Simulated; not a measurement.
# HBr: what changed settings do

The reference input for the program (plane-wave DFT with PAW):

```yaml
crystal:
  lattice:
    - [0.0, 2.88, 2.88]
    - [2.88, 0.0, 2.88]
    - [2.88, 2.88, 0.0]
  atoms:
    - { symbol: H, position: [0.0, 0.0, 0.0] }
    - { symbol: Br, position: [0.5, 0.5, 0.5] }
basis:
  ecutwfc: 420
kpoints:
  mp_grid: { grid: [8, 8, 8] }
hamiltonian:
  xc: pbe
scf:
  occupations: { method: gaussian, width: 0.1 }
output:
  forces: true
  stress: true
  eigenvalues: true
```

Command:

```bash
dft run input.yaml --threads 1 --pin off --max-ram 1331MiB --backend cpu --events-out ev --progress --plain --runs-dir out
```

The run converges in 7 SCF iterations on 29 irreducible k-points: pressure -7.00 GPa, no gap.

These settings were drawn at random to show what each does; none of the numbers is a converged property of the crystal. Each trial's input is given as a difference from the reference's; energies are extrapolated to zero smearing where there is one, and pressure is positive in compression.

Trial 1:

```diff
 kpoints:
-  mp_grid: { grid: [8, 8, 8] }
+  mp_grid: { grid: [2, 2, 2] }
 hamiltonian:
-  xc: pbe
+  xc: lda
 scf:
+  max_iter: 80
+  convergence: { dr2_threshold: "1e-11 eV" }
+magnetization:
+  spin_polarized: true
+  initial_magnetization: 6.0
+  spin_locking: { lock_magnetization: hard }
```

The run converges in 9 SCF iterations on 3 irreducible k-points: pressure 4.92 GPa, no gap, cell moment 6.00 μB.

Trial 2 (one atom moved):

```diff
 crystal:
   atoms:
-    - { symbol: H, position: [0.0, 0.0, 0.0] }
+    - { symbol: H, position: [0.0347222222, 0.0347222222, -0.0347222222] }
```

The run converges in 7 SCF iterations on 59 irreducible k-points: energy 34.7 meV per atom below the reference, pressure -7.05 GPa, largest force 0.683 eV/Å, no gap.

Trial 3:

```diff
 scf:
-  occupations: { method: gaussian, width: 0.1 }
+  occupations: { method: cold, width: "0.005 Ry" }
```

The run converges in 7 SCF iterations on 29 irreducible k-points: energy 0.10 meV per atom above the reference, pressure -6.99 GPa, no gap.

Trial 4:

```diff
 basis:
-  ecutwfc: 420
+  ecutwfc: 400
 scf:
-  occupations: { method: gaussian, width: 0.1 }
+  occupations: { method: tetrahedron_uncorrected }
+  convergence: { dr2_threshold: 0 }
+  max_iter: 52
```

The program refuses the input:

```text
Error: invalid value for `scf.convergence.dr2_threshold`: must be finite and > 0; got 0 eV
```

Next try, with these keys changed back:

```diff
 scf:
-  convergence: { dr2_threshold: 0 }
```

The run converges in 7 SCF iterations on 29 irreducible k-points: energy 2.66 meV per atom above the reference, pressure -6.96 GPa, no gap. It warns that the printed bands weren't solved further after the SCF; that the cutoff lies under the recommended one, 420 eV for these potentials.

Trial 5:

```diff
 kpoints:
+  gamma: true
 scf:
+  mixing: { preconditioner: true }
+  max_iter: 72
```

The program refuses the input:

```text
Error: YAML parse error: error: line 13 column 3: unknown field `gamma`, expected one of mp_grid, list, band_path, initial_grid, further_shifts
```

Next try, without the unknown key:

```diff
 kpoints:
-  gamma: true
```

The program refuses the input:

```text
Error: YAML parse error: error: line 17 column 29: unknown variant `true`, expected one of auto, none, kerker, kerker_dos, resta, local_kerker, ldos
```

Trial 6:

```diff
 basis:
-  ecutwfc: 420
+  ecutwfc: 160
+  ecutrho_ratio: 2
 kpoints:
-  mp_grid: { grid: [8, 8, 8] }
+  mp_grid: { grid: [2, 2, 2], shift: [0.06, 0.07, 0.7] }
 hamiltonian:
-  xc: pbe
+  xc: r2scan
 scf:
+  mixing: { algorithm: broyden, beta: 0.28, ndim: 4 }
+  initial_density: { chi_scale: 0, normalization: atom }
+  max_iter: 61
```

The run converges in 9 SCF iterations on 8 irreducible k-points: pressure -6.74 GPa (unreliable at so low a cutoff), gap on the sampled k-points 0.68 eV (the reference is a metal, so it comes from the sampling or the changed settings). It warns that the cutoff lies under the recommended one, 500 eV for these potentials; that the mesh lowers the symmetry.

Trial 7:

```diff
 scf:
-  occupations: { method: gaussian, width: 0.1 }
+  occupations: { method: gaussian, width: 0.016 }
+  max_iter: 4
```

The run stops unconverged after 4 SCF iterations:

```text
Error: did not converge after 4 iterations: dr2 = 1.21e-5 (threshold 1.00e-7), under the density mixer `msr1`, which `scf.mixing.algorithm: auto` chose by the deck's other keys (type `scf.mixing.algorithm: msr1` to keep it); raise `scf.max_iter`, which need not help a stalled SCF …
```

Next try, with these keys changed back:

```diff
 scf:
-  max_iter: 4
+  max_iter: 86
```

The run converges in 6 SCF iterations on 29 irreducible k-points: energy 0.10 meV per atom above the reference, pressure -6.97 GPa, no gap.

Trial 8:

```diff
 scf:
+  n_extra_bands: 1
+  lower_state_search: true
+  max_iter: 94
```

The program refuses the input:

```text
Error: YAML parse error: error: line 18 column 3: unknown variant `true`, expected one of off, light, standard, full
```

Next try, with these keys changed back:

```diff
 scf:
-  lower_state_search: true
```

The run converges in 6 SCF iterations on 29 irreducible k-points: the reference's energy to 0.01 meV per atom, pressure -7.00 GPa, no gap.